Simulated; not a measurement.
Superlattices of relaxed bulk AlN (F-43m, not its usual structure, 10.67 Å³/atom, gap on the mesh 3.31 eV) and RuN in the same structure; m/n counts planes of the exchanged element, first for AlN. Cell and atoms are relaxed, and the formation energy counts from both relaxed end members.

Computed with an electronic-structure code, DFT PBE, scalar-relativistic, plane waves, PAW.

Settings: cutoff 420 eV, Γ-centred mesh 12×12×4 on the computed 12-atom cell, Gaussian smearing of 0.10 eV; no spin polarisation.

Start (5/1 along [111]):

```
CELL_PARAMETERS angstrom
3.13046 0.00000 0.00000
-1.56523 2.71106 0.00000
0.00000 0.00000 15.33604
ATOMIC_POSITIONS crystal
Al 0.00000 0.00000 0.00000
N 0.00000 0.00000 0.12500
Al 0.33333 0.66667 0.16667
N 0.33333 0.66667 0.29167
Al 0.66667 0.33333 0.33333
N 0.66667 0.33333 0.45833
Al 0.00000 0.00000 0.50000
N 0.00000 0.00000 0.62500
Al 0.33333 0.66667 0.66667
N 0.33333 0.66667 0.79167
Ru 0.66667 0.33333 0.83333
N 0.66667 0.33333 0.95833
```

Q: Give the relaxed structure and its energy.

A: The free energy falls by 51 meV/atom.

| Property | Result |
| --- | --- |
| formation energy (meV/atom) | 64.2 |
| volume (Å³/atom) | 10.78 |
| gap on the mesh (eV) | 0 |

Relaxed structure:
```yaml
crystal:
  lattice:
    - [3.08105, 0.00000, 0.00000]
    - [-1.54053, 2.66827, 0.00000]
    - [0.00000, 0.00000, 15.73944]
  atoms:
    - { symbol: Al, position: [0.00000, 0.00000, 0.00907] }
    - { symbol: N, position: [0.00000, 0.00000, 0.13083] }
    - { symbol: Al, position: [0.33333, 0.66667, 0.17122] }
    - { symbol: N, position: [0.33333, 0.66667, 0.29274] }
    - { symbol: Al, position: [0.66667, 0.33333, 0.33326] }
    - { symbol: N, position: [0.66667, 0.33333, 0.45474] }
    - { symbol: Al, position: [0.00000, 0.00000, 0.49531] }
    - { symbol: N, position: [0.00000, 0.00000, 0.61679] }
    - { symbol: Al, position: [0.33333, 0.66667, 0.65670] }
    - { symbol: N, position: [0.33333, 0.66667, 0.77668] }
    - { symbol: Ru, position: [0.66667, 0.33333, 0.84091] }
    - { symbol: N, position: [0.66667, 0.33333, 0.97175] }
```

Small energy differences in metals hang on the k mesh (about 10 mJ/m² or 1 to 2 meV/atom on the mesh of the relaxation).

It took 4.2 min on 2 threads of Intel(R) Xeon(R) Platinum 8488C (Sapphire Rapids), with other jobs on the host, peak memory 0.65 GiB.